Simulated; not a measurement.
Here is a calculation.

input.yaml

```yaml
crystal:
  lattice:
    - [3.571, 0.0, 0.0]
    - [0.0, 3.571, 0.0]
    - [0.0, 0.0, 3.571]
  atoms:
    - { symbol: Co, position: [0.5, 0.5, 0.0], spin: 4.0 }
    - { symbol: Co, position: [0.5, 0.0, 0.5], spin: 4.0 }
    - { symbol: Co, position: [0.0, 0.5, 0.5], spin: 4.0 }
    - { symbol: Ti, position: [0.0, 0.0, 0.0], spin: 2.0 }
hamiltonian:
  xc: pbesol
  pseudopotentials: { kind: paw }
magnetization:
  spin_polarized: true
  initial_magnetization: 14.0
  spin_locking: { lock_magnetization: hard }
kpoints:
  mp_grid: { grid: [6, 6, 6] }
scf:
  occupations: { method: fermi_dirac, width: 0.05 }
  lower_state_search: "off"
output:
  forces: true
  stress: true
  eigenvalues: true
  write_density: true
  write_potential: true
  elf: true
  volumetric_format: npy
```

Potentials or basis: built-in PAW.

Command:

```sh
$ dft run input.yaml --threads 2 --pin off --max-ram 5632MiB --backend cpu --events-out ev --progress --plain --runs-dir out
```

(1) What does it give for the pressure?

## Answers

(1) 73.6 GPa.

Caveat: the pressure on the cell as given is tens of GPa; the total moment is fixed, so each spin has its own Fermi level; the PAW data sets come from PBE, with cores solved anew for the run's functional, which leaves a small shift of forces and pressure; the thresholds are loose for stress.

Cost: the PBEsol single point behind this (4 atoms in its input) took 4.2 s of wall time on 2 threads of Arm Neoverse V2, with a peak memory of 0.36 GiB. The host was shared, so the time is rough. The program was a development build.
